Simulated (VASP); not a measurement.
Ti2C: single point with PBE

Crystal: Ti2C.

```
Ti C
1.0
     1.54070    0.88952    4.81377
    -1.54070    0.88952    4.81377
     0.00000   -1.77905    4.81377
Ti C
2 1
Direct
  0.24550 0.24550 0.24550
  0.75450 0.75450 0.75450
  0.50000 0.50000 0.50000
```

The cell comes from a database or a generator and needn't be the stable form of this composition.

* Program: VASP 6.6.1
* Task: single point
* Functional: PBE
* Potentials or basis: VASP PAW PBE potentials, release 64 (Ti_sv, C)
* Cutoff: 520 eV
* k mesh: 10 × 10 × 10
* Occupations: fermi-dirac, width 0.05 eV
* Spin: no spin polarisation
* Dipole correction: no
* Further INCAR settings: ALGO = Normal; EDIFF = 1e-07; NBANDS = 21

The pressure is 0.7 GPa, the largest force is 0.042 eV/Å and the band gap on the k mesh is none (metal or under the smearing width).

Forces on the atoms (eV/Å):
```
Ti   0.000  0.000  0.042
Ti   0.000  0.000 -0.042
C    0.000  0.000  0.000
```

Stress tensor (GPa, compression positive):
```
0.63 0.00 0.00
0.00 0.63 0.00
0.00 0.00 0.92
```

Levels at points of the mesh, in eV from the Fermi level:
```
           k point  band 10  band 11  band 12  band 13  band 14  band 15  band 16  band 17  band 18  band 19
(0.00, 0.00, 0.00)    -4.85    -2.56    -2.56    -2.05     0.48     0.48     0.99     1.91     1.91     2.97
(0.50, 0.00, 0.00)    -4.69    -3.01    -2.46    -1.27    -0.97     0.12     1.81     2.66     2.83     3.08
(0.50, 0.50, 0.00)    -5.04    -2.87    -2.62    -1.65    -0.89     0.86     2.46     2.83     3.02     3.35
(0.50, 0.50, 0.50)    -5.66    -2.41    -2.41    -0.90     0.14     0.85     0.85     1.74     1.74     2.07
```

Wall time 2.2 min on 1 thread of Intel(R) Xeon(R) 6975P-C (Granite Rapids), on a shared host, peak memory 0.28 GiB.
